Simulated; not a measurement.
A first try at relaxations under a series of pressures of CaZn3, space group Fm-3m, using the Python package of the program (0.2.0).

Contents of `cazn3.vasp`:
```text
CaZn3
1.0
   0.00000000    3.35614600    3.35614600
   3.35614600    0.00000000    3.35614600
   3.35614600    3.35614600    0.00000000
Ca Zn
1 3
Direct
   0.50000000    0.50000000    0.50000000
   0.00000000    0.00000000    0.00000000
   0.25000000    0.25000000    0.25000000
   0.75000000    0.75000000    0.75000000
```

The cells in order, each with its output:

```python
import dft as az
from ase.io import read
import numpy as np
import pandas as pd
```

```python
def edges_and_angles(cell):
    cell = np.asarray(cell)
    a, b, c = np.linalg.norm(cell, axis=1)
    cosines = cell[1] @ cell[2] / (b * c), cell[0] @ cell[2] / (a * c), cell[0] @ cell[1] / (a * b)
    return (a, b, c, *np.degrees(np.arccos(cosines)))

atoms = read('cazn3.vasp', format='vasp')
xtal = az.Crystal.from_ase(atoms)
```

```python
len(xtal.resolved().sites)
```

    4

```python
base = (
    xtal.calculation()
    .pseudopotentials('paw')
    .functional('LDA')
    .occupations('cold', width=0.1)
    .kpoints(6, 6, 6)
    .basis(470)
)
```

```python
row = []
for pressure in [0, 10, 20, 30, 40]:
    res = base.relax(cell=True, pressure=pressure, max_steps=30).run(threads=1, backend='cpu')
    cell = res.lattice.cell_ang
    n_atoms = len(res.lattice.sites)
    volume = abs(np.linalg.det(cell)) / n_atoms
    enthalpy = res.report['free_energy_ev'] / n_atoms + pressure * volume / 160.21766
    rows.append((pressure, volume, enthalpy, *edges_and_angles(cell)))
    print(f'{pressure} GPa done: {volume:.4f} A^3/atom')

table = pd.DataFrame(rows, columns=['P_GPa', 'V_A3_atom', 'H_eV_atom', 'a', 'b', 'c', 'alpha', 'beta', 'gamma'])
print(table.round(4).to_string(index=False))
p, v = np.array([row[0] for row in rows], float), np.array([row[1] for row in rows])
print('mean bulk modulus between rows (GPa):', np.round(-np.diff(p) / np.diff(np.log(v)), 1))
```

    Traceback (most recent call last):
      File "<cell 5>", line 8, in <module>
        rows.append((pressure, volume, enthalpy, *edges_and_angles(cell)))
        ^^^^
    NameError: name 'rows' is not defined. Did you mean: 'row'?

What is wrong, and how is it mended?

The fault: a variable's name is misspelt. Mended:

```diff
--- before
+++ after
@@
 # %%
-row = []
+rows = []
 for pressure in [0, 10, 20, 30, 40]:
```

The cells in order, each with its output:

(earlier cells as before)

**Cell 5**
```python
rows = []
for pressure in [0, 10, 20, 30, 40]:
    res = base.relax(cell=True, pressure=pressure, max_steps=30).run(threads=1, backend='cpu')
    cell = res.lattice.cell_ang
    n_atoms = len(res.lattice.sites)
    volume = abs(np.linalg.det(cell)) / n_atoms
    enthalpy = res.report['free_energy_ev'] / n_atoms + pressure * volume / 160.21766
    rows.append((pressure, volume, enthalpy, *edges_and_angles(cell)))
    print(f'{pressure} GPa done: {volume:.4f} A^3/atom')

table = pd.DataFrame(rows, columns=['P_GPa', 'V_A3_atom', 'H_eV_atom', 'a', 'b', 'c', 'alpha', 'beta', 'gamma'])
print(table.round(4).to_string(index=False))
p, v = np.array([row[0] for row in rows], float), np.array([row[1] for row in rows])
print('mean bulk modulus between rows (GPa):', np.round(-np.diff(p) / np.diff(np.log(v)), 1))
```
Output:
```text
0 GPa done: 16.5959 A^3/atom
10 GPa done: 14.8326 A^3/atom
20 GPa done: 13.7508 A^3/atom
30 GPa done: 12.9598 A^3/atom
40 GPa done: 12.3445 A^3/atom
 P_GPa  V_A3_atom  H_eV_atom      a      b      c  alpha  beta  gamma
     0    16.5959 -2878.0152 4.5449 4.5449 4.5449   60.0  60.0   60.0
    10    14.8326 -2877.0400 4.3779 4.3779 4.3779   60.0  60.0   60.0
    20    13.7508 -2876.1500 4.2688 4.2688 4.2688   60.0  60.0   60.0
    30    12.9598 -2875.3174 4.1853 4.1853 4.1853   60.0  60.0   60.0
    40    12.3445 -2874.5283 4.1180 4.1180 4.1180   60.0  60.0   60.0
mean bulk modulus between rows (GPa): [ 89.  132.  168.8 205.6]
```

Absolute energies stand on the zero of these potentials, so only differences at equal settings mean something. At a fixed pressure a relaxation lowers the enthalpy F + PV, while F alone can rise. The mesh is modest for a metal, so energies can be off by several to tens of meV an atom and pressures by half a GPa or more; differences at equal mesh fare better. Edges and angles are those of the cell as typed, here a primitive one, not of the conventional cell. This cell is a computed structure, which may not be the phase found in nature. Symmetry holds the cell in this phase, whether or not it is the stable one at each pressure. It ran for 81 s on 1 thread of Arm Neoverse V1, on a shared host, peak memory 0.51 GiB.
